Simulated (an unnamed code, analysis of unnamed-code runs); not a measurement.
# Zero-phonon line of the H3 (N-V-N) centre in diamond (PBEsol)

How near does this set-up come to the measured zero-phonon line? Subject: H3 (N-V-N) centre in diamond. Set-up: PBEsol, 216-site cell, PBEsol lattice, 420 eV, k: the zone centre alone. The model is a cell of 216 host atoms with 1 site emptied, N put on another atom's site and N put on another atom's site. The excitation energy is a difference of total energies with one electron moved up within one spin channel. A larger cell tests how far the defect's images disturb the number.

What was measured. Zero-phonon line: 2.46 eV, by optical spectroscopy, quoted from literature (“NV- - N+ pair centre in 1b diamond”, 2018, arxiv:1807.08889).

Program: the unnamed code. Level of theory: plane-wave PAW DFT, PBEsol; relaxation of all atoms of a defect supercell. Results are calculated unless marked as measured.

### Step 1. The starting structure

The cell holds 215 atoms: 213 C and 2 N. Its edges and angles: a = 10.661 Å, b = 10.661 Å, c = 10.661 Å, α = 90.0°, β = 90.0°, γ = 90.0°. It derives from C (space group Fd-3m). Nearest the centre at fractional (0.500, 0.500, 0.500): N108 at 1.54 Å, N109 at 1.54 Å, C110 at 1.54 Å, C111 at 1.54 Å, C105 at 2.51 Å, C106 at 2.51 Å, C128 at 2.51 Å, C113 at 2.51 Å.

The host's primitive cell comes from a first run (plane-wave PAW DFT, PBEsol; relaxation of the host's cell and atoms): vectors of 2.513, 2.513 and 2.513 Å. That is 5.61 Å³ an atom, 1.1 % under the diffraction cell's volume. The supercell is built on it.

### Step 2. Relaxation, charge 0

Every later number rests on the structure around the defect, so the atoms are relaxed at the host's lattice first.

relax/input.yaml

```yaml
relax:
  f_tol: 0.02
  max_steps: 80
  random_displacement: { amplitude: 0.02, seed: 766 }
crystal:
  lattice:
    - [10.66142552, 0.0, 0.0]
    - [0.0, 10.66142552, 0.0]
    - [0.0, 0.0, 10.66142552]
  atoms:
    - { symbol: C, position: [0.0, 0.0, 0.166666667] }
    - { symbol: C, position: [0.0, 0.166666667, 0.0] }
    - { symbol: C, position: [0.166666667, 0.0, 0.0] }
    - { symbol: C, position: [0.166666667, 0.166666667, 0.166666667] }
    - { symbol: C, position: [0.083333333, 0.083333333, 0.25] }
    - { symbol: C, position: [0.083333333, 0.25, 0.083333333] }
    - { symbol: C, position: [0.25, 0.083333333, 0.083333333] }
    - { symbol: C, position: [0.25, 0.25, 0.25] }
    - { symbol: C, position: [0.0, 0.0, 0.5] }
    - { symbol: C, position: [0.0, 0.166666667, 0.333333333] }
    - { symbol: C, position: [0.166666667, 0.0, 0.333333333] }
    - { symbol: C, position: [0.166666667, 0.166666667, 0.5] }
    - { symbol: C, position: [0.083333333, 0.083333333, 0.583333333] }
    - { symbol: C, position: [0.083333333, 0.25, 0.416666667] }
    - { symbol: C, position: [0.25, 0.083333333, 0.416666667] }
    - { symbol: C, position: [0.25, 0.25, 0.583333333] }
    - { symbol: C, position: [0.0, 0.0, 0.833333333] }
    - { symbol: C, position: [0.0, 0.166666667, 0.666666667] }
    - { symbol: C, position: [0.166666667, 0.0, 0.666666667] }
    - { symbol: C, position: [0.166666667, 0.166666667, 0.833333333] }
    - { symbol: C, position: [0.083333333, 0.083333333, 0.916666667] }
    - { symbol: C, position: [0.083333333, 0.25, 0.75] }
    - { symbol: C, position: [0.25, 0.083333333, 0.75] }
    - { symbol: C, position: [0.25, 0.25, 0.916666667] }
    - { symbol: C, position: [0.0, 0.333333333, 0.166666667] }
    - { symbol: C, position: [0.0, 0.5, 0.0] }
    - { symbol: C, position: [0.166666667, 0.333333333, 0.0] }
    - { symbol: C, position: [0.166666667, 0.5, 0.166666667] }
    - { symbol: C, position: [0.083333333, 0.416666667, 0.25] }
    - { symbol: C, position: [0.083333333, 0.583333333, 0.083333333] }
[... 77 lines left out ...]
    - { symbol: "N", position: [0.416666667, 0.416666667, 0.583333333] }
    - { symbol: "N", position: [0.416666667, 0.583333333, 0.416666667] }
[... 98 lines left out ...]
    - { symbol: C, position: [0.666666667, 0.666666667, 0.833333333] }
    - { symbol: C, position: [0.666666667, 0.833333333, 0.666666667] }
    - { symbol: C, position: [0.833333333, 0.666666667, 0.666666667] }
    - { symbol: C, position: [0.833333333, 0.833333333, 0.833333333] }
    - { symbol: C, position: [0.75, 0.75, 0.916666667] }
    - { symbol: C, position: [0.75, 0.916666667, 0.75] }
    - { symbol: C, position: [0.916666667, 0.75, 0.75] }
    - { symbol: C, position: [0.916666667, 0.916666667, 0.916666667] }
basis:
  ecutwfc: 420
  xc_grid: 2
hamiltonian:
  xc: pbesol
kpoints:
  mp_grid: { grid: [1, 1, 1] }
magnetization:
  spin_polarized: true
  initial_magnetization: 0
  spin_locking: { lock_magnetization: hard }
scf:
  occupations: { method: fermi_dirac, width: 0.01 }
  max_iter: 120
output:
  forces: true
checkpoint:
  write: "../relax.run"
  compress: false
  write_wavefunctions: true
  write_every: 100000
```

Started as:

```sh
dft run input.yaml --threads 32 --pin off --max-ram 84787MiB --backend cuda --events-out ev --progress --plain --runs-dir out --max-vram 78GiB
```

Numbers of over 12 decimals in the logs are rounded to 6 here.

The program printed:

```text
[... repeated set-up lines and file paths are left out, and long positions are rounded to six places ...]
Engine: dft, aarch64-unknown-linux-gnu
Pseudopotentials: kind: paw
Pseudopotential: C, paw, valence charge 4, recommended cutoff 420 eV (normal), C.paw
Pseudopotential: N, paw, valence charge 5, recommended cutoff 420 eV (normal), N.paw
Functional definition: PBEsol
  exchange = pbesol_x
  correlation = pbesol_c
[...]
Crystal: 215 atoms, lattice volume = 1211.842 Å³
Basis set: ecut = 420 eV, 23703 PW (Γ), exchange–correlation on 144×144×144 points (8 copies of the dense FFT grid, shifted against one another)
Bands: 646, of which v1, the nominal top of the filled ones, is band 431 counted from 1 (430 counted from 0)
Symmetry: 1 space group operations
k-points: 1
Non-local potential: C, projectors of the file, l = 0: 2, l = 1: 2, l = 2: 1
Non-local potential: N, projectors of the file, l = 0: 2, l = 1: 2, l = 2: 1
PAW form: soft (Blöchl's): semilocal exchange-correlation on the pseudo side does not see the compensation charge
PAW frozen core: C, regenerated for the run's functional, and the local potential with it (the file was generated under x = pbe(κ = 0.804, μ = 0.219515), c = pbe(β = 0.066725))
PAW frozen core: N, regenerated for the run's functional, and the local potential with it (the file was generated under x = pbe(κ = 0.804, μ = 0.219515), c = pbe(β = 0.066725))
PAW one-centre angular grid: C, 110 points (default); XC on 64 Gauss nodes
PAW one-centre angular grid: N, 110 points (default); XC on 64 Gauss nodes
Initial density: superposition of atomic densities (chi_scale 0.1, normalization cell, long waves kept (reshape's long-wave potential 0.35 eV rms))
Initial wavefunctions: pseudopotential atomic-orbital guess
[...]
Functional: x = pbesol(κ = 0.804, μ = 0.123457), c = pbesol(β = 0.046)
SCF iter   1: F=—  HF=-53346.292810 eV  |Δ(HF+E_count)|=         —  Δρ=7.04e-2 (↑7.04e-2 ↓7.04e-2)  dr2=1.75e2  dr2_m=0.00e0  M=0.000 μB ∫|m|=0.000 μB  Hψ=5802
preconditioner: auto → Resta (q_TF=auto, 2.578 Å⁻¹)  ε∞=4.3  [insulator: Δε(μ)=0.468 eV  Ē_g=17.154 eV  σ=0.010 eV  W_gap=1.00  n_scr=364 (ndim 8)  ℏωp=31.3 eV  f_vac=0.000  D(μ)=0.00/eV (n_scr^D=0)  ε∞_Penn≈4.3]
spin=Collinear: Resta preconditioning applied to the charge; magnetization (m = ρ↑ − ρ↓) channel mixes plain (no charge-response kernel on spin).
SCF iter   2: F=—  HF=-53319.422170 eV  |Δ(HF+E_count)|=    2.69e1  Δρ=5.10e-2 (↑5.10e-2 ↓5.10e-2)  dr2=9.22e1  dr2_m=0.00e0  M=0.000 μB ∫|m|=0.000 μB  Hψ=1181
[...]
SCF iter   9: F=-53287.463230 eV  HF=-53287.463232 eV  |Δ(HF+E_count)|=   1.66e-6  Δρ=8.28e-6 (↑8.28e-6 ↓8.28e-6)  dr2=3.34e-6  dr2_m=0.00e0  M=0.000 μB ∫|m|=0.000 μB  Hψ=1629
SCF 1 converged in 9 iterations: F = -53287.463230 eV  dr2 = 3.34e-6
  greatest PAW one-centre occupation: 0.788 electrons in one spin orbital (limit 2), on the N atom at site 107 (counted from 0), in its partial waves of l = 0
relax step   1: F+E_penalty+E_count = -53287.46322983 eV  Δ(F+E_penalty+E_count) = +0.000e0 eV  max|allowed force component| = 3.636e0 eV/Å  Δτ_max = 0.0000 Å  (9 SCF iters, dr2 threshold 1.00e-5 eV, accepted)
[... the SCF cycles and remarks between the steps are left out from here to the last step ...]
relax step   2: F+E_penalty+E_count = -53289.98166725 eV  Δ(F+E_penalty+E_count) = -2.518e0 eV  max|allowed force component| = 1.321e0 eV/Å  Δτ_max = 0.1117 Å  (6 SCF iters, dr2 threshold 1.00e-4 eV, accepted)
relax step   3: F+E_penalty+E_count = -53290.50747409 eV  Δ(F+E_penalty+E_count) = -5.258e-1 eV  max|allowed force component| = 8.041e-1 eV/Å  Δτ_max = 0.0646 Å  (6 SCF iters, dr2 threshold 1.00e-4 eV, accepted)
relax step   4: F+E_penalty+E_count = -53290.57032926 eV  Δ(F+E_penalty+E_count) = -6.286e-2 eV  max|allowed force component| = 2.950e-1 eV/Å  Δτ_max = 0.0321 Å  (5 SCF iters, dr2 threshold 8.54e-5 eV, accepted)
relax step   5: F+E_penalty+E_count = -53290.58033368 eV  Δ(F+E_penalty+E_count) = -1.000e-2 eV  max|allowed force component| = 2.831e-2 eV/Å  Δτ_max = 0.0182 Å  (5 SCF iters, dr2 threshold 1.17e-5 eV, accepted)
[...]
SCF iter   1: F=—  HF=-53290.579752 eV  |Δ(HF+E_count)|=         —  Δρ=7.47e-5 (↑7.47e-5 ↓7.47e-5)  dr2=1.49e-4  dr2_m=0.00e0  M=0.000 μB ∫|m|=0.000 μB  Hψ=2972
[...]
SCF iter   2: F=—  HF=-53290.579716 eV  |Δ(HF+E_count)|=   3.61e-5  Δρ=5.20e-5 (↑5.20e-5 ↓5.20e-5)  dr2=6.74e-5  dr2_m=0.00e0  M=0.000 μB ∫|m|=0.000 μB  Hψ=744
SCF iter   3: F=—  HF=-53290.580580 eV  |Δ(HF+E_count)|=   8.64e-4  Δρ=6.10e-6 (↑6.10e-6 ↓6.10e-6)  dr2=1.23e-6  dr2_m=0.00e0  M=0.000 μB ∫|m|=0.000 μB  Hψ=867
SCF iter   4: F=—  HF=-53290.580580 eV  |Δ(HF+E_count)|=   2.01e-7  Δρ=2.75e-6 (↑2.75e-6 ↓2.75e-6)  dr2=4.73e-7  dr2_m=0.00e0  M=0.000 μB ∫|m|=0.000 μB  Hψ=870
SCF iter   5: F=—  HF=-53290.580580 eV  |Δ(HF+E_count)|=   3.10e-8  Δρ=1.44e-6 (↑1.44e-6 ↓1.44e-6)  dr2=1.22e-7  dr2_m=0.00e0  M=0.000 μB ∫|m|=0.000 μB  Hψ=791
SCF iter   6: F=-53290.580580 eV  HF=-53290.580580 eV  |Δ(HF+E_count)|=   8.09e-9  Δρ=5.09e-7 (↑5.09e-7 ↓5.09e-7)  dr2=1.27e-8  dr2_m=0.00e0  M=0.000 μB ∫|m|=0.000 μB  Hψ=1130
SCF 6 converged in 6 iterations: F = -53290.580580 eV  dr2 = 1.27e-8
relax step   6: F+E_penalty+E_count = -53290.58057975 eV  Δ(F+E_penalty+E_count) = -2.461e-4 eV  max|allowed force component| = 9.121e-3 eV/Å  Δτ_max = 0.0010 Å  (6 SCF iters, accepted)
[...]
NSCF: frozen V_eff on 1 k-points
the band table was solved once a step of the walk had ended and its energy, with any forces and stress, was formed, with the checks that follow a solve (5582 applications of the Hamiltonian). They found nothing against the state; [...]
SCF converged after 6 iterations
Stability checked in part: among states of this total moment the steps that led to this state did not find it unstable. No probe was made; neither looks for a lower state of another moment (fixed_total_moment; see scf.lower_state_search)
Magnetization: 0.0000 μB (431.0000 up, 431.0000 down)
Absolute magnetization: 0.0000 μB (∫|ρ↑−ρ↓|)
Spin contamination: 0.0000 ħ² per cell (⟨S²⟩ above its minimum at these occupations)
Per-site moments (μB) at R_I (Å): [(0.0, 0.634212), (0.0, 0.634209), (0.0, 0.634189), [... 12 left out ...]
Free energy (F): -53290.580580 eV
Harris-Foulkes:  -53290.580580 eV  (|F-HF|=5.85e-9)
Internal energy: -53290.580580 eV  (E = F + TS)
E sigma→0 (E₀):  -53290.580580 eV
Fermi energy:    14.706538 (↑ 14.706538, ↓ 14.706538) eV
--- Per-component energies (eV) ---
  E_band       = 3728.146452
  E_kinetic    = 19926.578992
  E_local      = -13379.736425  (includes V_loc(G=0)·N_el)
  E_nonlocal   = 5788.298475
  E_hartree    = 2941.082716
  E_xc         = -10434.661023
  E_vxc        = -12997.830513  (∫ρ·V_xc dr)
  E_paw        = -20557.764753  (= ΣΔE_a)
  E_vpaw       = -1491.332088  (= ΣTr[D̂ρ^β])
  E_aug_tail   = 0.002038  (compensation charges beyond the density's cutoff)
  E_ewald      = -37578.931204
  E_core_change = 4.550605  (= ΣΔE_core)
  E_smearing   = -0.000000  (= −TS)
  E_closure    = 0.000000  (closes the sum)
  Σ components = -53290.580580   (vs F -53290.580580, Δ=0.00e0)
--- Forces (eV/Å), atoms counted from 1 ---
  atom   1  C      0.00022945    -0.00001254    -0.00037561
  atom   2  C     -0.00019049    -0.00006264    -0.00083086
  [... 4 atoms left out ...]
  [... 209 more lines of this table ...]
  max |Σ_I F_I| component: 2.76e-5 eV/Å
--- Band table (eV) ---
  k-point 0 ↑: bands = ["-8.3259", "-7.5061", "-7.4484", "-7.2520", "-7.2501", "-7.2257", "-7.1972", "-6.6795", "-6.5491", "-6.2402", [... rest cut ...]
  k-point 0 ↓: bands = ["-8.3259", "-7.5061", "-7.4484", "-7.2520", "-7.2501", "-7.2257", "-7.1972", "-6.6795", "-6.5491", "-6.2402", [... rest cut ...]
--- Relaxed structure (6 steps of the walk, 6 accepted, 0 SCFs on fresh bases) ---
  F+E_penalty+E_count = -53290.58057975 eV   max|allowed force component| = 9.121e-3 eV/Å
  atoms:
    - { symbol: C, position: [-0.000146, 0.000258, 0.166601] }
    - { symbol: C, position: [-0.000144, 0.166664, 0.000197] }
    [... 4 atoms left out ...]
  [... 209 more lines of this table ...]
```

Run time: 9.2 s. Hardware: 1 × NVIDIA GB200 with 32 threads of Arm Neoverse V2, shared host; peak memory 1.8 GiB; 36 s of CPU time.

Relaxation path:

| step | energy less that of the first step (eV) | largest force component (eV/Å) |
| --- | --- | --- |
| 1 | 0.0000 | 3.6356 |
| 2 | -2.5184 | 1.3209 |
| 3 | -3.0442 | 0.8041 |
| 4 | -3.1071 | 0.2950 |
| 5 | -3.1171 | 0.0283 |
| 6 | -3.1174 | 0.0091 |

The atoms that moved most (Å, from the sites as typed, ahead of the random displacement):

| atom | dx | dy | dz | length |
| --- | --- | --- | --- | --- |
| N108 | -0.079 | -0.080 | 0.081 | 0.139 |
| N109 | -0.079 | 0.080 | -0.080 | 0.138 |
| C111 | 0.098 | -0.007 | -0.007 | 0.099 |
| C110 | 0.098 | 0.007 | 0.007 | 0.098 |
| C107 | 0.001 | 0.062 | 0.062 | 0.087 |
| C138 | 0.001 | -0.062 | -0.062 | 0.087 |
| C105 | -0.001 | 0.006 | 0.048 | 0.048 |
| C106 | -0.001 | 0.048 | 0.006 | 0.048 |

The atoms nearest to the centre after the run:

| atom | distance (Å) |
| --- | --- |
| C111 | 1.588 |
| C110 | 1.589 |
| N108 | 1.678 |
| N109 | 1.678 |
| C138 | 2.425 |
| C107 | 2.426 |
| C185 | 2.505 |
| C200 | 2.505 |
| C176 | 2.505 |
| C177 | 2.506 |
| C113 | 2.510 |
| C105 | 2.511 |
| C128 | 2.511 |
| C106 | 2.511 |
| C114 | 2.514 |
| C130 | 2.515 |

Numbers from this step:

| Quantity | Value |
| --- | --- |
| free energy | -53290.5806 eV |
| spin contamination | 0 |

The relaxation ends 14 meV an atom lower than the displaced start, with a largest force component of 0.0091 eV/Å.

(Part 1 of 3 ends here.)

[Logs are printed without paths, hosts, clocks, repeated set-up lines and the standing remarks that a program may print on its own settings, such as how far it seeks lower states.]

[Hosts, paths, dates, database ids (printed as entryN), source tags and the programs' standing remarks are cut or masked in the printed files.]

[For some hosts the program warned that the k-mesh of the response run may be too coarse for force constants and the static dielectric constant; such warnings are not shown here.]
